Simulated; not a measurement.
The system is CuNiPd.

```
CELL_PARAMETERS angstrom
2.65919 0.00000 0.00000
-1.32959 2.30292 0.00000
0.00000 0.00000 6.35282
ATOMIC_POSITIONS crystal
Pd 0.33333 0.66667 0.66499
Cu 0.00000 0.00000 0.01273
Ni 0.66667 0.33333 0.32227
```

The cell comes from a database or a generator and needn't be the stable form of this composition.

* Program: an electronic-structure code
* Task: single point
* Functional: PBEsol
* Potentials or basis: all-electron LAPW, scalar-relativistic
* Cutoff: 310 eV (chosen from the basis error)
* Basis error allowed: 0.001 eV/atom
* k mesh: 11 × 11 × 4
* Occupations: fermi-dirac, width 0.05 eV
* Spin: collinear spin, ferromagnetic start
* Starting moments: [0.0, 0.6, 1.0] μB

On this cell: pressure -9.5 GPa; largest force 0.195 eV/Å; net moment 0.65 μB per cell; site moments Pd +0.09; Cu +0.01; Ni +0.59 μB; band gap on the k mesh none (metal or under the smearing width).

The same run follows on a disturbed copy (atoms moved at random, drawn with an rms of 0.05 Å):

```xyz
3
Lattice="2.6592 0.0000 0.0000 -1.3296 2.3029 0.0000 0.0000 0.0000 6.3528" Properties=species:S:1:pos:R:3 pbc="T T T"
Pd    0.0031    1.5694    4.2260
Cu   -0.0163   -0.0125    0.0553
Ni    1.3525    0.7578    1.9987
```

**Question.** What changes?

**Answer.** The energy (extrapolated to zero smearing) moves by +5.0 meV/atom; pressure -9.4 GPa; largest force 0.476 eV/Å; net moment 0.64 μB per cell; site moments Pd +0.08; Cu +0.01; Ni +0.58 μB; band gap on the k mesh none (metal or under the smearing width).

Forces on the atoms (eV/Å):
```
Pd  -0.007 -0.066 -0.314
Cu   0.068  0.038 -0.158
Ni  -0.061  0.028  0.472
```

Stress tensor (GPa, compression positive):
```
-9.27 -0.10 -0.10
-0.10 -9.29  0.00
-0.10  0.00 -9.54
```

Of two timed runs behind this (PBEsol single point; inputs of 3 atoms), the shorter took 62 s of wall time and the longer 3.9 min, on 4 threads of Arm Neoverse V1. Launch command: `dft run input.yaml --threads 4 --pin off --max-ram 12288MiB --backend cpu --events-out ev --progress --plain --runs-dir out`. The hosts were shared, and the program was a development build.
